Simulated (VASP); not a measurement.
# HfS2 (P-3m1) in VASP: single point with HSE06

Aim: the single point of HfS2 with HSE06.

Everything below comes from runs of VASP 6.6.1. Logs are shortened: lines on timing, memory, paths and dates and some standing lists are left out, and cuts for length are marked.

**1. The cell of the first run**

The structure is trigonal, space group P-3m1 (No. 164). Conventional cell: a = 3.593 Å, b = 3.593 Å, c = 5.951 Å, α = 90.00°, β = 90.00°, γ = 120.00°. Within 3.3 Å of Hf (site symmetry -3m) lie 6 S at 2.53 Å. S (site symmetry 3m) has 3 Hf at 2.53 Å within 3.3 Å.

**2. Single point, HSE06**

The input, POSCAR:

```
HfS2
1.0
    3.5928123408      0.0000000000      0.0000000000
   -1.7964061704      3.1114667582      0.0000000000
    0.0000000000      0.0000000000      5.9509781789
Hf S
1 2
Direct
    0.0000000000      0.0000000000      0.0000000000
    0.6666666667      0.3333333333      0.7564022775
    0.3333333333      0.6666666667      0.2435977225
```

The input, INCAR.step1:

```
ALGO     = Normal         # electronic algorithm
EDIFF    = 1E-5           # SCF threshold, eV
ENCUT    = 400            # plane-wave cutoff, eV
GGA      = PE             # functional
GGA_COMPAT= False        
ISIF     = 2              # what is computed and relaxed
ISMEAR   = -1             # smearing method
LASPH    = True           # aspherical terms in the spheres
LCHARG   = False          # write CHGCAR
LREAL    = False          # projectors in reciprocal space
LUSENCCL = False        
LWAVE    = True           # write WAVECAR
NBANDS   = 18             # bands
NELM     = 120            # most SCF steps
PREC     = Accurate       # precision mode
SIGMA    = 0.01           # smearing width, eV
```

The input, INCAR.step2:

```
ALGO     = Normal         # electronic algorithm
EDIFF    = 1E-6           # SCF threshold, eV
ENCUT    = 400            # plane-wave cutoff, eV
GGA      = PE             # functional
GGA_COMPAT= False        
HFSCREEN = 0.2079         # screening, 1/A
ISIF     = 2              # what is computed and relaxed
ISMEAR   = -1             # smearing method
ISTART   = 1            
LASPH    = True           # aspherical terms in the spheres
LCHARG   = False          # write CHGCAR
LHFCALC  = True           # exact exchange
LREAL    = False          # projectors in reciprocal space
LUSENCCL = False        
LWAVE    = False          # write WAVECAR
NBANDS   = 18             # bands
NELM     = 120            # most SCF steps
PREC     = Accurate       # precision mode
PRECFOCK = Normal       
SIGMA    = 0.01           # smearing width, eV
```

The input, KPOINTS:

```
k-points
0
Gamma
  6 6 3
```

Potentials or basis: VASP PAW PBE potentials, release 64 (Hf_pv, S).

Run with:

```console
cat potpaw_PBE.64/Hf_pv/POTCAR potpaw_PBE.64/S/POTCAR > POTCAR
cp INCAR.step1 INCAR
mpirun -np 1 vasp_std > vasp.out
cp INCAR.step2 INCAR
mpirun -np 1 vasp_std > vasp.out
```

OUTCAR:

```text
EDIFF = 1E-6
   ENCUT = 400
   GGA = PE
   HFSCREEN = 0.2079
   ISIF = 2
   ISMEAR = -1
   ISTART = 1
   LASPH = True
   LHFCALC = True
   LREAL = False
   NELM = 120
   PREC = Accurate
   PRECFOCK = Normal

 ion  position               nearest neighbor table
   1  0.000  0.000  0.000-   2 2.53   3 2.53   2 2.53   3 2.53   2 2.53   3 2.53
   2  0.667  0.333  0.756-   1 2.53   1 2.53   1 2.53
   3  0.333  0.667  0.244-   1 2.53   1 2.53   1 2.53

  LATTYP: Found a hexagonal cell.
 ALAT       =     3.5928123408
 C/A-ratio  =     1.6563565292

  Lattice vectors:

 A1 = (   3.5928123408,   0.0000000000,   0.0000000000)
 A2 = (  -1.7964061704,   3.1114667582,   0.0000000000)
 A3 = (   0.0000000000,   0.0000000000,   5.9509781789)

Analysis of symmetry for initial positions (statically):
=====================================================================
 Subroutine PRICEL returns:
 Original cell was already a primitive cell.

 Routine SETGRP: Setting up the symmetry group for a
 hexagonal supercell.

 Subroutine GETGRP returns: Found 12 space group operations
 (whereof 12 operations were pure point group operations)
 out of a pool of 24 trial point group operations.

The static configuration has the point symmetry D_3d.

Analysis of symmetry for dynamics (positions and initial velocities):
=====================================================================
 Subroutine PRICEL returns:
 Original cell was already a primitive cell.

 Routine SETGRP: Setting up the symmetry group for a
 hexagonal supercell.

 Subroutine GETGRP returns: Found 12 space group operations
 (whereof 12 operations were pure point group operations)
 out of a pool of 24 trial point group operations.

The dynamic configuration has the point symmetry D_3d.

 Subroutine INISYM returns: Found 12 space group operations
 (whereof 12 operations are pure point group operations),
 and found     1 'primitive' translations

----------------------------------------------------------------------------------------

                                     Primitive cell

  volume of cell :      66.5255

  direct lattice vectors                    reciprocal lattice vectors
     3.592812341  0.000000000  0.000000000     0.278333491  0.160695916 -0.000000000
    -1.796406170  3.111466758  0.000000000     0.000000000  0.321391831  0.000000000
     0.000000000  0.000000000  5.950978179     0.000000000 -0.000000000  0.168039601

  length of vectors
[... 84 lines left out ...]
   POTIM  = 0.5000    time-step for ionic-motion
   TEBEG  =    0.0;   TEEND  =   0.0 temperature during run
   PSTRESS=    0.0 pullay stress
   NELECT =      22.0000    total number of electrons
   NUPDOWN=      -1.0000    fix difference up-down
   EMIN   =  10.00;   EMAX   =-10.00  energy-range for DOS
   EFERMI =   0.00;   METHOD = LEGACY
   ISMEAR =    -1;   SIGMA  =   0.01  broadening in eV -4-tet -1-fermi 0-gaus
   EFERMI_NEDOS =   21; number of points for ismear=-14 and -15
   IALGO  =     38    algorithm
   IMIX   =      1    mixing-type and parameters
     AMIX     =   0.40;   BMIX     =  1.00
     AMIX_MAG =   1.60;   BMIX_MAG =  1.00
  volume/ion in A,a.u.               =      22.18       149.65
  Fermi-wavevector in a.u.,A,eV,Ry     =   1.132104  2.139367 17.438039  1.281660
  Thomas-Fermi vector in A             =   2.268805
   LORBIT       =      0    0 simple, 1 ext, 2 COOP (PROOUT), +10 PAW based schemes
   GGA     = PE    functional components
   LHFCALC =     T    Hartree Fock is set to
   PRECFOCK=normal    Normal, Fast or Accurate (Low or Medium for compatibility)
   ENCUT4O =  -1.0   cutoff for four orbital integrals eV
   NKREDX  =     1    reduce k-point grid by
   NKREDY  =     1    reduce k-point grid by
   NKREDZ  =     1    reduce k-point grid by
   AEXX    =    0.2500 exact exchange contribution
   HFSCREEN=    0.2079 screening length (either q_TF or 0.3 A-1)
   HFSCREENC=   0.2079 screening length for correlation (either q_TF or 0.3 A-1)
   ENCUTFOCK=  -1.0 apply spherical cutoff to Coloumb kernel
   IVDW    =     0    specifies the selected vdW correction
   LEPSILON=     F    determine dielectric tensor
   LRPA    =     F    only Hartree local field effects (RPA)
 non-spin polarized calculation
  energy-cutoff  :      400.00
  volume of cell :       66.53
 maximum number of plane-waves:      1232
  NGX = 18; NGY = 18; NGZ = 30

 number of electron      21.9999999 magnetization

 Free energy of the ion-electron system (eV)
  ---------------------------------------------------
  ext. energy  EPLUGINS =         0.00000000
  ---------------------------------------------------
  free energy    TOTEN  =       -26.93200886 eV

  energy without entropy =      -26.93200886  energy(sigma->0) =      -26.93200886

 E-fermi :   2.9574     XC(G=0):  -8.0186

 val. band max:        2.7411505006   @ k =   0.0000   0.0000   0.0000
 cond. band min:       4.6236081828   @ k =   0.5000   0.0000   0.3333
 fundamental gap:      1.8824576822
 Fermi energy:         2.9573704549

 k-point     1 :       0.0000    0.0000    0.0000
  band No.  band energies     occupation
      1     -29.9770      2.00000
      2     -29.8331      2.00000
      3     -29.8331      2.00000
      4     -11.7808      2.00000
      5      -9.8813      2.00000
      6      -2.5488      2.00000
[... 334 lines left out ...]
      5      -9.9805      2.00000
      6      -1.4624      2.00000
[... 10 lines left out ...]
     17      11.8439      0.00000
     18      13.2964      0.00000

------------------------ aborting loop because EDIFF is reached ----------------------------------------

  FORCE on cell =-STRESS in cart. coord.  units (eV):
  Direction    XX          YY          ZZ          XY          YZ          ZX
  --------------------------------------------------------------------------------------
  -------------------------------------------------------------------------------------
  Total        0.7715125      0.7715125      0.2659127     -0.0000000      0.0000000     -0.0000000
  in kB       18.5808460     18.5808460      6.4041520     -0.0000000      0.0000000     -0.0000000
  external PRESSURE =      14.5219480 kB  Pullay stress =       0.0000000 kB

 VOLUME and BASIS-vectors are now :
 -----------------------------------------------------------------------------
  energy-cutoff  :      400.00
  volume of cell :       66.53
      direct lattice vectors                 reciprocal lattice vectors
     3.592812341  0.000000000  0.000000000     0.278333491  0.160695916 -0.000000000
    -1.796406170  3.111466758  0.000000000     0.000000000  0.321391831  0.000000000
     0.000000000  0.000000000  5.950978179     0.000000000 -0.000000000  0.168039601

 POSITION                                       TOTAL-FORCE (eV/Angst)
 -----------------------------------------------------------------------------------
      0.00000      0.00000      0.00000         0.000000      0.000000      0.000000
      1.79641      1.03716      4.50133         0.000000     -0.000000      0.121682
     -0.00000      2.07431      1.44964        -0.000000      0.000000     -0.121682
 -----------------------------------------------------------------------------------
    total drift:                               -0.000000     -0.000000      0.000000

  FREE ENERGIE OF THE ION-ELECTRON SYSTEM (eV)
  ---------------------------------------------------
  free  energy   TOTEN  =       -26.9320088598 eV

  energy  without entropy=      -26.9320088598  energy(sigma->0) =      -26.93200886
```

OSZICAR.step1:

```text
N       E                     dE             d eps       ncg     rms          rms(c)
DAV:   1     0.730510663224E+02    0.73051E+02   -0.96317E+03   628   0.883E+02
DAV:   2    -0.203011756261E+02   -0.93352E+02   -0.91095E+02   792   0.202E+02
DAV:   3    -0.245798396070E+02   -0.42787E+01   -0.42621E+01   800   0.391E+01
DAV:   4    -0.246271343623E+02   -0.47295E-01   -0.47270E-01   814   0.487E+00
DAV:   5    -0.246281073563E+02   -0.97299E-03   -0.97296E-03   804   0.640E-01    0.511E+01
DAV:   6    -0.229700415586E+02    0.16581E+01   -0.40344E+00   686   0.985E+00    0.374E+01
DAV:   7    -0.229360601484E+02    0.33981E-01   -0.16530E+00   730   0.728E+00    0.344E+00
DAV:   8    -0.228738277888E+02    0.62232E-01   -0.26797E-01   654   0.290E+00    0.189E+00
DAV:   9    -0.228704820552E+02    0.33457E-02   -0.29996E-02   760   0.993E-01    0.704E-01
DAV:  10    -0.228706199075E+02   -0.13785E-03   -0.31469E-03   708   0.291E-01    0.429E-01
DAV:  11    -0.228706896416E+02   -0.69734E-04   -0.15452E-04   786   0.812E-02    0.120E-01
DAV:  12    -0.228706897398E+02   -0.98215E-07   -0.31203E-05   650   0.306E-02
   1 F= -.22870690E+02 E0= -.22870690E+02  d E =-.367986E-13
```

It took 27 min on 1 × NVIDIA H100 80GB with 1 thread of AMD EPYC 7R13 (Zen 3), shared host; peak memory 1.2 GiB.

What came out:

- Free energy: -26.9320 eV
- Pressure: 1.5 GPa
- Largest force: 0.122 eV/Å
- Band gap on the k mesh: 1.88 eV (least direct gap 2.80 eV)

Forces in eV/Å, atoms in the order of the input:
```
Hf   0.000  0.000  0.000
S    0.000  0.000  0.122
S    0.000  0.000 -0.122
```

Stress tensor (GPa, compression positive):
```
1.86 0.00 0.00
0.00 1.86 0.00
0.00 0.00 0.64
```

Caveat: the PAW data sets were made with another functional, which shifts forces and pressure a little; spin-orbit coupling is left out, which moves the levels of the heavy elements; this functional lacks dispersion, which binds layers or chains, so the pressure and a relaxed spacing across them are unreliable.
